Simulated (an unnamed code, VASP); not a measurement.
# Cu2O (Cuprite): VASP beside the unnamed code

The input INCAR:

```
ALGO = Fast
EDIFF = 1E-6
EDIFFG = -0.005
ENCUT = 600
GGA = PS
IBRION = 2
ISIF = 3
ISMEAR = -1
LASPH = True
LCHARG = False
LREAL = False
LWAVE = False
NELM = 100
NSW = 40
PREC = Accurate
SIGMA = 0.05
```

File KPOINTS:

```
k-points
0
Gamma
  6 6 6
```

Contents of POSCAR:

```
Cu2O
1.0
    4.2600000000      0.0000000000      0.0000000000
    0.0000000000      4.2600000000      0.0000000000
    0.0000000000      0.0000000000      4.2600000000
Cu O
4 2
Direct
    0.7500000000      0.2500000000      0.7500000000
    0.7500000000      0.7500000000      0.2500000000
    0.2500000000      0.7500000000      0.7500000000
    0.2500000000      0.2500000000      0.2500000000
    0.5000000000      0.5000000000      0.5000000000
    0.0000000000      0.0000000000      0.0000000000
```

File input.yaml:

```yaml
crystal:
  lattice:
    - [4.26, 0.0, 0.0]
    - [0.0, 4.26, 0.0]
    - [0.0, 0.0, 4.26]
  atoms:
    - { symbol: Cu, position: [0.75, 0.25, 0.75] }
    - { symbol: Cu, position: [0.75, 0.75, 0.25] }
    - { symbol: Cu, position: [0.25, 0.75, 0.75] }
    - { symbol: Cu, position: [0.25, 0.25, 0.25] }
    - { symbol: O, position: [0.5, 0.5, 0.5] }
    - { symbol: O, position: [0.0, 0.0, 0.0] }
hamiltonian:
  xc: pbesol
  pseudopotentials: { kind: paw }
kpoints:
  mp_grid: { grid: [6, 6, 6] }
scf:
  occupations: { method: fermi_dirac, width: 0.05 }
output:
  forces: true
  stress: true
  write_density: true
  write_potential: true
  elf: true
  volumetric_format: npy
relax:
  f_tol: 0.01
  max_steps: 40
  cell: { stress_tol: 0.05 }
```

Alike in both runs: task relaxation of cell and atoms; functional PBEsol; k mesh 6 × 6 × 6; occupations fermi-dirac, width 0.05 eV; no spin polarisation.

|  | VASP | unnamed code |
| --- | --- | --- |
| version | VASP 6.6.1 | unnamed code |
| potentials or method | VASP PAW PBE potentials, release 64 (Cu, O) | unnamed-code PAW |
| plane-wave cutoff (eV) | 600 | 420 |
| valence electrons in the cell | 56 | 88 |

The unnamed code gave:

```
gap on the k mesh at the Fermi level, each at its own relaxed structure (eV) : 0.56
relaxed volume (Å³/atom)                                                     : 12.55
relaxed cell length with the largest relative difference (Å)                 : 4.223
energy change over the relaxation (meV/atom)                                 : -4
```

**Question.** Estimate VASP's values.

**Answer.** gap on the k mesh at the Fermi level, each at its own relaxed structure (eV): 0.55; relaxed volume (Å³/atom): 12.63; relaxed cell length with the largest relative difference (Å): 4.232; energy change over the relaxation (meV/atom): -2.

The two sets of potentials don't hold the same shells in valence.

Caveats: the PAW data sets were made with another functional, which shifts forces and pressure a little (VASP); the plane-wave basis is chosen anew once the cell has moved, so the energies of steps on either side of that aren't comparable (unnamed code); the pressure holds a Pulay correction of +0.4 GPa for the finite cutoff (unnamed code); the PAW data sets come from PBE, with cores solved anew for the run's functional, which leaves a small shift of forces and pressure (unnamed code). A k mesh can miss the band edges.

Cost of the runs:

|  | VASP | unnamed code |
| --- | --- | --- |
| wall time | not given | 36 s |
| run on | 1 core | 2 threads |
| processor | Intel Xeon Platinum 8559C (Emerald Rapids) | Intel Xeon at 2.5 GHz (Skylake/Cascade Lake) |
| launch command | `mpirun -np 1 vasp_std > vasp.out` | `dft run input.yaml --threads 2 --pin off --max-ram 5632MiB --backend cpu --events-out ev --progress --plain --runs-dir out` |

Each time is that of a single run on a shared host, so it is rough. The unnamed code's time covers its whole relaxation, of 7 steps. The unnamed code was a development build. These times show the scale of the cost.
